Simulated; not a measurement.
The system is SnIr.

```
CELL_PARAMETERS angstrom
3.98000 0.00000 0.00000
-1.99000 3.44678 0.00000
0.00000 0.00000 5.55600
ATOMIC_POSITIONS crystal
Ir 0.00000 0.00000 0.50000
Ir 0.00000 0.00000 0.00000
Sn 0.66667 0.33333 0.75000
Sn 0.33333 0.66667 0.25000
```

Below is the output of the program for this cell. Logs are shortened: lines on timing, memory, paths and dates and some standing lists are left out, and cuts for length are marked.

```text
Warning: RAYON_NUM_THREADS=2 ignored (pool sized by the plan → 2); use --threads N
scf.n_extra_bands = 10 over 31 filled bands (N_el = 62.0): the run solves 41 bands
Engine: dft, aarch64-unknown-linux-gnu
Pseudopotentials: kind: paw
Pseudopotential: Ir, paw, valence charge 17, recommended cutoff 420 eV (normal), Ir.paw
Pseudopotential: Sn, paw, valence charge 14, recommended cutoff 420 eV (normal), Sn.paw
Functional definition: PBEsol
  exchange = pbesol_x
  correlation = pbesol_c
Crystal: 4 atoms, lattice volume = 76.218 Å³
Basis set: ecut = 420 eV, 1519 PW (Γ), exchange–correlation on 54×54×80 points (8 copies of the dense FFT grid, shifted against one another)
Bands: 41, of which v1, the nominal top of the filled ones, is band 31 counted from 1 (30 counted from 0)
Symmetry: 24 space group operations
Space group: P63/mmc (ITA 194), of the structure as read, at distance tolerance 4.2e-5 Å
k-points: 30 of 320
Non-local potential: Ir, projectors of the file, l = 0: 3, l = 1: 2, l = 2: 2, l = 3: 1
Non-local potential: Sn, projectors of the file, l = 0: 2, l = 1: 2, l = 2: 2, l = 3: 2
PAW form: soft (Blöchl's): semilocal exchange-correlation on the pseudo side does not see the compensation charge
PAW frozen core: Ir, regenerated for the run's functional, and the local potential with it (the file was generated under x = pbe(κ = 0.804, μ = 0.2195149727645171), c = pbe(β = 0.06672455060314922))
PAW frozen core: Sn, regenerated for the run's functional, and the local potential with it (the file was generated under x = pbe(κ = 0.804, μ = 0.2195149727645171), c = pbe(β = 0.06672455060314922))
PAW one-centre angular grid: Ir, 590 points (default); XC on 64 Gauss nodes
PAW one-centre angular grid: Sn, 590 points (default); XC on 64 Gauss nodes
Initial density: superposition of atomic densities (neutral atoms: chi_scale 0, normalization atom), corrected by the library's trained network
Initial wavefunctions: pseudopotential atomic-orbital guess
Functional: x = pbesol(κ = 0.804, μ = 0.12345679012345678), c = pbesol(β = 0.046)
[... 19 lines left out ...]
  E_kinetic    = 1630.887747
  E_local      = -4464.591901  (includes V_loc(G=0)·N_el)
  E_nonlocal   = 95.845078
  E_hartree    = 2147.633037
  E_xc         = -1291.742017
  E_vxc        = -794.306917  (∫ρ·V_xc dr)
  E_paw        = -26317.051624  (= ΣΔE_a)
  E_vpaw       = -1192.981364  (= ΣTr[D̂ρ^β])
  E_aug_tail   = 0.000127  (compensation charges beyond the density's cutoff)
  E_ewald      = -7300.517112
  E_core_change = 1.100249  (= ΣΔE_core)
  E_smearing   = -0.012654  (= −TS)
  E_closure    = -0.000000  (closes the sum)
  Σ components = -35498.449069   (vs F -35498.449069, Δ=0.00e0)
--- Forces (eV/Å), atoms counted from 1 ---
  atom   1  Ir     0.00000000    -0.00000000     0.00000000
  atom   2  Ir     0.00000000     0.00000000    -0.00000000
  atom   3  Sn     0.00000000     0.00000000    -0.00000000
  atom   4  Sn     0.00000000    -0.00000000     0.00000000
  max |Σ_I F_I| component: 1.85e-17 eV/Å
--- Stress (GPa, compression-positive) ---
        0.865957       0.000000      -0.000000
        0.000000       0.865957      -0.000000
       -0.000000      -0.000000       2.630899
  P = ⅓ Tr σ = 1.4543 GPa (14.543 kbar)
--- Band table (eV; the first three rows and the last of 30) ---
  k-point 0: bands = ["-74.8281", "-74.8116", "-31.9794", "-31.7255", "-31.7255", "-31.6914", "-31.6914", "-31.6379", "-4.4877", "-4.4877", "-4.4158", "-4.4158", "-4.4060", "-4.3999", "-4.3855", "-4.3855", "-4.3761", "-4.3761", "5.3954", "10.2847", "10.6539", "12.2354", "12.2534", "12.2534", "13.7487", "13.7487", "14.6612", "14.6612", "16.1729", "16.1729", "19.3985", "19.3985", "19.4772", "21.3290", "21.8036", "23.7771", "23.7771", "24.0834", "24.0834", "24.7460", "26.4320"]
  k-point 1: bands = ["-74.8265", "-74.8132", "-31.9474", "-31.7222", "-31.7222", "-31.6946", "-31.6946", "-31.6711", "-4.4781", "-4.4781", "-4.4153", "-4.4153", "-4.4051", "-4.4001", "-4.3875", "-4.3875", "-4.3845", "-4.3845", "5.6258", "8.7813", "12.2295", "12.4352", "12.4352", "12.5044", "13.8937", "13.8937", "14.3757", "14.3757", "15.7091", "15.7091", "18.6691", "20.0843", "20.0843", "20.7810", "21.8522", "23.5221", "23.5221", "24.3212", "24.3212", "25.0459", "26.1948"]
  k-point 2: bands = ["-74.8224", "-74.8173", "-31.8630", "-31.7574", "-31.7137", "-31.7137", "-31.7032", "-31.7032", "-4.4530", "-4.4530", "-4.4246", "-4.4246", "-4.4030", "-4.4011", "-4.3957", "-4.3957", "-4.3926", "-4.3926", "6.2990", "7.3704", "12.9501", "12.9501", "13.1568", "13.3954", "13.6845", "13.6845", "14.3101", "14.3101", "14.9465", "14.9465", "17.9820", "19.0086", "21.4234", "21.4234", "22.7034", "22.7034", "22.7731", "24.0244", "24.9005", "24.9005", "25.6382"]
  k-point 29: bands = ["-74.8223", "-74.8173", "-31.8620", "-31.7570", "-31.7192", "-31.7174", "-31.7082", "-31.7067", "-4.4622", "-4.4507", "-4.4496", "-4.4192", "-4.3949", "-4.3854", "-4.3761", "-4.3742", "-4.3594", "-4.3592", "8.8489", "8.8948", "11.3424", "11.8915", "12.2874", "12.9661", "13.5938", "13.6693", "14.3776", "14.7726", "14.8435", "15.1151", "16.1979", "16.5686", "17.1100", "17.8215", "22.8319", "22.9010", "24.6381", "24.9200", "25.6102", "26.6223", "27.1696"]
```

Q: Write the input and the command behind it.

A: Band structure with PBEsol, no spin polarisation. The files as run (others can give the same):

input.yaml
```yaml
crystal:
  lattice:
    - [3.98, 0.0, 0.0]
    - [-1.99, 3.4467811071, 0.0]
    - [0.0, 0.0, 5.556]
  atoms:
    - { symbol: Ir, position: [0.0, 0.0, 0.5] }
    - { symbol: Ir, position: [0.0, 0.0, 0.0] }
    - { symbol: Sn, position: [0.6666666667, 0.3333333333, 0.75] }
    - { symbol: Sn, position: [0.3333333333, 0.6666666667, 0.25] }
hamiltonian:
  xc: pbesol
  pseudopotentials: { kind: paw }
kpoints:
  mp_grid: { grid: [8, 8, 5] }
  band_path:
    path:
      - [[0.0, 0.0, 0.0], [0.5, 0.0, 0.0], [0.3333333333, 0.3333333333, 0.0], [0.0, 0.0, 0.0], [0.0, 0.0, 0.5], [0.5, 0.0, 0.5], [0.3333333333, 0.3333333333, 0.5], [0.0, 0.0, 0.5]]
      - [[0.5, 0.0, 0.5], [0.5, 0.0, 0.0]]
      - [[0.3333333333, 0.3333333333, 0.0], [0.3333333333, 0.3333333333, 0.5]]
    npoints: 14
scf:
  occupations: { method: fermi_dirac, width: 0.05 }
  n_extra_bands: 10
output:
  forces: true
  stress: true
  eigenvalues: true
  fatbands: true
```

Potentials or basis: built-in PAW.
Command:
```bash
$ dft run input.yaml --threads 2 --pin off --max-ram 5632MiB --backend cpu --events-out ev --progress --plain --runs-dir out
```

Caveat: spin-orbit coupling is left out, which moves the levels of the heavy elements; the PAW data sets come from PBE, with cores solved anew for the run's functional, which leaves a small shift of forces and pressure.

The PBEsol band structure behind this (4 atoms in its input) took 10 s (wall time) on 2 threads of Arm Neoverse V2, with a peak memory of 0.43 GiB. The host was shared, so the time is rough. The program was a development build.
